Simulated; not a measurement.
# TiSe (P6_3/mmc): reference runs

How does TiSe come out in PBEsol? The cell is run as given and disturbed, and energy against volume gives the equilibrium volume and stiffness.

All numbers are computed with an electronic-structure code; they aren't measurements. Logs are shortened: lines on timing, memory, paths and dates and some standing lists are left out, and cuts for length are marked.

## Step 1: The structure

The structure is hexagonal, space group P6_3/mmc (No. 194). Conventional cell: a = 3.559 Å, b = 3.559 Å, c = 6.220 Å, α = 90.00°, β = 90.00°, γ = 120.00°. Se (site symmetry -6m2) has 6 Ti at 2.58 Å as nearest neighbours. Around Ti (site symmetry -3m) lie 6 Se at 2.58 Å.

## Step 2: Single point, PBEsol

Contents of input.yaml:

```yaml
crystal:
  lattice:
    - [3.559, 0.0, 0.0]
    - [-1.7795, 3.0821844121, 0.0]
    - [0.0, 0.0, 6.22]
  atoms:
    - { symbol: Se, position: [0.6666666667, 0.3333333333, 0.75] }
    - { symbol: Se, position: [0.3333333333, 0.6666666667, 0.25] }
    - { symbol: Ti, position: [0.0, 0.0, 0.5] }
    - { symbol: Ti, position: [0.0, 0.0, 0.0] }
hamiltonian:
  xc: pbesol
  pseudopotentials: { kind: paw }
kpoints:
  mp_grid: { grid: [9, 9, 5] }
scf:
  occupations: { method: fermi_dirac, width: 0.05 }
output:
  forces: true
  stress: true
  eigenvalues: true
```

Potentials or basis: built-in PAW.

The run is started by

```bash
$ dft run input.yaml --threads 2 --pin off --max-ram 5632MiB --backend cpu --events-out ev --progress --plain --runs-dir out
```

Standard output:

```text
Warning: RAYON_NUM_THREADS=2 ignored (pool sized by the plan → 2); use --threads N
Engine: dft, x86_64-unknown-linux-gnu
Pseudopotentials: kind: paw
Pseudopotential: Se, paw, valence charge 16, recommended cutoff 420 eV (normal), Se.paw
Pseudopotential: Ti, paw, valence charge 12, recommended cutoff 420 eV (normal), Ti.paw
Functional definition: PBEsol
  exchange = pbesol_x
  correlation = pbesol_c
Crystal: 4 atoms, lattice volume = 68.230 Å³
Basis set: ecut = 420 eV, 1299 PW (Γ), exchange–correlation on 48×48×90 points (8 copies of the dense FFT grid, shifted against one another)
Bands: 34, of which v1, the nominal top of the filled ones, is band 28 counted from 1 (27 counted from 0)
Symmetry: 24 space group operations
Space group: P63/mmc (ITA 194), of the structure as read, at distance tolerance 4.1e-5 Å
k-points: 36 of 405
Non-local potential: Se, projectors of the file, l = 0: 2, l = 1: 2, l = 2: 3, l = 3: 1
Non-local potential: Ti, projectors of the file, l = 0: 3, l = 1: 2, l = 2: 3, l = 3: 1
PAW form: soft (Blöchl's): semilocal exchange-correlation on the pseudo side does not see the compensation charge
PAW frozen core: Se, regenerated for the run's functional, and the local potential with it (the file was generated under x = pbe(κ = 0.804, μ = 0.2195149727645171), c = pbe(β = 0.06672455060314922))
PAW frozen core: Ti, regenerated for the run's functional, and the local potential with it (the file was generated under x = pbe(κ = 0.804, μ = 0.2195149727645171), c = pbe(β = 0.06672455060314922))
PAW one-centre angular grid: Se, 590 points (default); XC on 64 Gauss nodes
PAW one-centre angular grid: Ti, 590 points (default); XC on 64 Gauss nodes
Initial density: superposition of atomic densities (neutral atoms: chi_scale 0, normalization atom), corrected by the library's trained network
Initial wavefunctions: pseudopotential atomic-orbital guess
Functional: x = pbesol(κ = 0.804, μ = 0.12345679012345678), c = pbesol(β = 0.046)
SCF iter   1: F=—  HF=-15800.790721 eV  |F-HF|=—  |Δ(HF+E_count)|=         —  Δρ=6.25e-3  dr2=2.35e-2  ethr=1.77e-3  ⟨swp⟩=5.5  Hψ=4608  notcnv=0
preconditioner: auto → Kerker (q_TF=auto, 2.640 Å⁻¹)  [metal: Δε(μ)=0.038 eV  Ē_g=7.335 eV  σ=0.050 eV  W_gap=0.18  n_scr=22 (ndim 8)  ℏωp=20.1 eV  f_vac=0.000  D(μ)=4.01/eV (n_scr^D=36)]
SCF iter   2: F=—  HF=-15800.784297 eV  |F-HF|=—  |Δ(HF+E_count)|=   6.42e-3  Δρ=2.61e-3  dr2=4.16e-3  ethr=4.19e-5  ⟨swp⟩=2.6  Hψ=2325  notcnv=0
SCF iter   3: F=—  HF=-15800.783422 eV  |F-HF|=—  |Δ(HF+E_count)|=   8.75e-4  Δρ=8.09e-4  dr2=4.88e-4  ethr=7.44e-6  ⟨swp⟩=2.2  Hψ=1692  notcnv=0
SCF iter   4: F=—  HF=-15800.783339 eV  |F-HF|=—  |Δ(HF+E_count)|=   8.26e-5  Δρ=1.76e-4  dr2=2.53e-5  ethr=8.72e-7  ⟨swp⟩=2.0  Hψ=1588  notcnv=0
SCF iter   5: F=—  HF=-15800.783354 eV  |F-HF|=—  |Δ(HF+E_count)|=   1.54e-5  Δρ=5.63e-5  dr2=3.04e-6  ethr=4.52e-8  ⟨swp⟩=2.0  Hψ=2154  notcnv=0
SCF iter   6: F=—  HF=-15800.783353 eV  |F-HF|=—  |Δ(HF+E_count)|=   1.41e-6  Δρ=2.66e-5  dr2=5.86e-7  ethr=5.42e-9  ⟨swp⟩=2.0  Hψ=2161  notcnv=0
SCF iter   7: F=-15800.783353 eV  HF=-15800.783353 eV  |F-HF|=2.39e-8  |Δ(HF+E_count)|=   3.64e-8  Δρ=1.02e-5  dr2=9.45e-8  ethr=1.79e-10  ⟨swp⟩=3.0  Hψ=5028  notcnv=0
SCF 1 converged in 7 iterations: F = -15800.783353 eV  dr2 = 9.45e-8
SCF converged after 7 iterations
Free energy (F): -15800.783353 eV
Harris-Foulkes:  -15800.783353 eV  (|F-HF|=2.39e-8)
Internal energy: -15800.749433 eV  (E = F + TS)
E sigma→0 (E₀):  -15800.766393 eV
Entropy (-TS):   -0.033920 eV (-8.480 meV/atom)
Fermi energy:    14.591300 eV
--- Per-component energies (eV) ---
  E_band       = -913.241267
  E_kinetic    = 790.606360
  E_local      = -5728.511586  (includes V_loc(G=0)·N_el)
  E_nonlocal   = -1163.302545
  E_hartree    = 2770.704056
  E_xc         = -404.258362
  E_vxc        = -444.980083  (∫ρ·V_xc dr)
  E_paw        = -5782.971780  (= ΣΔE_a)
  E_vpaw       = 91.538014  (= ΣTr[D̂ρ^β])
  E_aug_tail   = -0.001018  (compensation charges beyond the density's cutoff)
  E_ewald      = -6285.310229
  E_core_change = 2.295669  (= ΣΔE_core)
  E_smearing   = -0.033920  (= −TS)
  E_closure    = -0.000000  (closes the sum)
  Σ components = -15800.783353   (vs F -15800.783353, Δ=0.00e0)
--- Forces (eV/Å), atoms counted from 1 ---
  atom   1  Se     0.00000000     0.00000000     0.00000000
  atom   2  Se     0.00000000    -0.00000000     0.00000000
  atom   3  Ti     0.00000000    -0.00000000     0.00000000
  atom   4  Ti     0.00000000    -0.00000000     0.00000000
  max |Σ_I F_I| component: 9.25e-18 eV/Å
--- Stress (GPa, compression-positive) ---
       -3.959914       0.000000       0.000000
        0.000000      -3.959914       0.000000
        0.000000       0.000000       5.974289
  P = ⅓ Tr σ = -0.6485 GPa (-6.485 kbar)
--- Band table (eV; the first three rows and the last of 36) ---
  k-point 0: bands = ["-42.5468", "-42.5258", "-34.3344", "-34.3344", "-34.3340", "-34.3340", "-34.3259", "-34.3255", "-34.3225", "-34.3225", "-34.3222", "-34.3222", "-19.0437", "-18.9552", "-18.9552", "-18.9303", "-18.9303", "-18.8052", "-1.2683", "0.1409", "6.9444", "10.3756", "10.3756", "12.2736", "12.6861", "12.9275", "12.9275", "14.1323", "14.1323", "14.1592", "14.1592", "15.7705", "15.7705", "16.9450"]
  k-point 1: bands = ["-42.5448", "-42.5278", "-34.3344", "-34.3344", "-34.3341", "-34.3341", "-34.3259", "-34.3255", "-34.3224", "-34.3224", "-34.3222", "-34.3222", "-19.0214", "-18.9528", "-18.9528", "-18.9327", "-18.9327", "-18.8284", "-1.1600", "-0.0324", "7.3212", "10.5088", "10.5088", "11.1710", "12.3353", "12.3353", "13.4260", "14.2329", "14.2329", "14.7314", "14.7314", "15.7503", "15.7503", "16.2339"]
  k-point 2: bands = ["-42.5395", "-42.5330", "-34.3343", "-34.3343", "-34.3342", "-34.3342", "-34.3258", "-34.3256", "-34.3224", "-34.3224", "-34.3223", "-34.3223", "-18.9624", "-18.9466", "-18.9466", "-18.9389", "-18.9389", "-18.8887", "-0.8574", "-0.4338", "8.3212", "9.6928", "10.9018", "10.9018", "11.5317", "11.5317", "14.2496", "14.5096", "14.5096", "14.8516", "14.8516", "15.2015", "16.4045", "16.4045"]
  k-point 35: bands = ["-42.5313", "-42.5252", "-34.3348", "-34.3348", "-34.3341", "-34.3338", "-34.3247", "-34.3247", "-34.3212", "-34.3211", "-34.3211", "-34.3210", "-19.0134", "-19.0134", "-19.0016", "-19.0016", "-18.9339", "-18.8663", "0.4333", "0.4333", "8.3072", "8.3072", "8.6271", "9.2396", "9.8993", "9.8993", "14.3317", "14.3317", "15.1699", "15.5997", "15.8707", "15.8707", "16.2738", "16.2738"]
```

Run time: 1.9 s. Hardware: 2 threads of Intel Xeon 6975P-C (Granite Rapids), shared host; peak memory 0.41 GiB.

What came out:

* Free energy: -15800.7834 eV
* Pressure: -0.6 GPa
* Band gap on the k mesh: none (metal or under the smearing width)

Stress tensor (GPa, compression positive):
```
-3.96  0.00  0.00
 0.00 -3.96  0.00
 0.00  0.00  5.97
```

Caveat: the PAW data sets come from PBE, with cores solved anew for the run's functional, which leaves a small shift of forces and pressure.

## Step 3: Single point, PBEsol (atoms moved at random, drawn with an rms of 0.05 Å)

Contents of input.yaml:

```yaml
crystal:
  lattice:
    - [3.559, 0.0, 0.0]
    - [-1.7795, 3.0821844121, 0.0]
    - [0.0, 0.0, 6.22]
  atoms:
    - { symbol: Se, position: [0.656519, 0.338641, 0.746998] }
    - { symbol: Se, position: [0.33367, 0.659905, 0.248084] }
    - { symbol: Ti, position: [-0.000985, -0.004712, 0.503616] }
    - { symbol: Ti, position: [-0.012692, 0.006095, -0.001275] }
hamiltonian:
  xc: pbesol
  pseudopotentials: { kind: paw }
kpoints:
  mp_grid: { grid: [9, 9, 5] }
scf:
  occupations: { method: fermi_dirac, width: 0.05 }
output:
  forces: true
  stress: true
  eigenvalues: true
```

Potentials or basis: built-in PAW.

The run is started by

```bash
$ dft run input.yaml --threads 2 --pin off --max-ram 5632MiB --backend cpu --events-out ev --progress --plain --runs-dir out
```

Standard output:

```text
Warning: RAYON_NUM_THREADS=2 ignored (pool sized by the plan → 2); use --threads N
Engine: dft, x86_64-unknown-linux-gnu
Pseudopotentials: kind: paw
Pseudopotential: Se, paw, valence charge 16, recommended cutoff 420 eV (normal), Se.paw
Pseudopotential: Ti, paw, valence charge 12, recommended cutoff 420 eV (normal), Ti.paw
Functional definition: PBEsol
  exchange = pbesol_x
  correlation = pbesol_c
Crystal: 4 atoms, lattice volume = 68.230 Å³
Basis set: ecut = 420 eV, 1299 PW (Γ), exchange–correlation on 48×48×90 points (8 copies of the dense FFT grid, shifted against one another)
Bands: 34, of which v1, the nominal top of the filled ones, is band 28 counted from 1 (27 counted from 0)
Symmetry: 1 space group operations
Space group: P1 (ITA 1), of the structure as read, at distance tolerance 4.1e-5 Å
k-points: 203 of 405 (time reversal used)
Non-local potential: Se, projectors of the file, l = 0: 2, l = 1: 2, l = 2: 3, l = 3: 1
Non-local potential: Ti, projectors of the file, l = 0: 3, l = 1: 2, l = 2: 3, l = 3: 1
[... 31 lines left out ...]
  E_xc         = -404.288758
  E_vxc        = -445.018786  (∫ρ·V_xc dr)
  E_paw        = -5782.980119  (= ΣΔE_a)
  E_vpaw       = 91.532359  (= ΣTr[D̂ρ^β])
  E_aug_tail   = -0.001010  (compensation charges beyond the density's cutoff)
  E_ewald      = -6284.039824
  E_core_change = 2.295669  (= ΣΔE_core)
  E_smearing   = -0.033665  (= −TS)
  E_closure    = -0.000000  (closes the sum)
  Σ components = -15800.753774   (vs F -15800.753774, Δ=0.00e0)
--- Forces (eV/Å), atoms counted from 1 ---
  atom   1  Se     0.22112919    -0.15006624     0.21040470
  atom   2  Se    -0.30585369     0.18424996     0.11338508
  atom   3  Ti    -0.25045231     0.14459926    -0.35923997
  atom   4  Ti     0.33517382    -0.17878183     0.03545609
  max |Σ_I F_I| component: 5.90e-6 eV/Å
--- Stress (GPa, compression-positive) ---
       -4.339333       0.923285       0.095865
        0.923285      -3.173770      -0.063455
        0.095865      -0.063455       6.198636
  P = ⅓ Tr σ = -0.4382 GPa (-4.382 kbar)
--- Band table (eV; the first three rows and the last of 203) ---
  k-point 0: bands = ["-42.5452", "-42.5232", "-34.3546", "-34.3543", "-34.3452", "-34.3427", "-34.3420", "-34.3145", "-34.3144", "-34.3066", "-34.3014", "-34.3009", "-19.0433", "-18.9561", "-18.9512", "-18.9302", "-18.9275", "-18.8031", "-1.2699", "0.1412", "6.9435", "10.3285", "10.4178", "12.2472", "12.7127", "12.8661", "12.9562", "14.1334", "14.1383", "14.1638", "14.1695", "15.7653", "15.7927", "16.9452"]
  k-point 1: bands = ["-42.5433", "-42.5251", "-34.3546", "-34.3543", "-34.3452", "-34.3427", "-34.3420", "-34.3145", "-34.3144", "-34.3066", "-34.3014", "-34.3009", "-19.0213", "-18.9537", "-18.9488", "-18.9326", "-18.9298", "-18.8261", "-1.1618", "-0.0319", "7.3200", "10.4618", "10.5466", "11.1694", "12.2906", "12.3655", "13.4308", "14.2293", "14.2411", "14.7128", "14.7460", "15.7429", "15.7690", "16.2475"]
  k-point 2: bands = ["-42.5389", "-42.5295", "-34.3546", "-34.3543", "-34.3452", "-34.3427", "-34.3420", "-34.3145", "-34.3144", "-34.3066", "-34.3014", "-34.3009", "-18.9652", "-18.9475", "-18.9419", "-18.9388", "-18.9356", "-18.8847", "-0.8605", "-0.4320", "8.3188", "9.6899", "10.8528", "10.9338", "11.4941", "11.5755", "14.2403", "14.4971", "14.5283", "14.8266", "14.8749", "15.2162", "16.3652", "16.4475"]
  k-point 202: bands = ["-42.5365", "-42.5189", "-34.3548", "-34.3542", "-34.3446", "-34.3418", "-34.3408", "-34.3148", "-34.3144", "-34.3060", "-34.3007", "-34.2996", "-19.0394", "-19.0070", "-18.9961", "-18.9750", "-18.9536", "-18.8120", "0.0725", "0.3414", "7.7483", "8.4019", "9.3920", "10.0422", "10.1576", "10.5340", "13.3567", "14.3063", "15.0866", "15.6578", "15.8474", "15.8963", "16.3869", "16.9047"]
```

Run time: 15 s. Hardware: 2 threads of Intel Xeon 6975P-C (Granite Rapids), shared host; peak memory 0.62 GiB.

What came out:

```yaml
Free_energy: -15800.7538 eV
Pressure: -0.4 GPa
Largest_force: 0.461 eV/Å
Band_gap_on_the_k_mesh: none (metal or under the smearing width)
```

Forces in eV/Å, atoms in the order of the input:
```
Se   0.221 -0.150  0.210
Se  -0.306  0.184  0.113
Ti  -0.250  0.145 -0.359
Ti   0.335 -0.179  0.035
```

Stress tensor (GPa, compression positive):
```
-4.34  0.92  0.10
 0.92 -3.17 -0.06
 0.10 -0.06  6.20
```

Caveat: the PAW data sets come from PBE, with cores solved anew for the run's functional, which leaves a small shift of forces and pressure.

(Continued in part 2 of 2.)
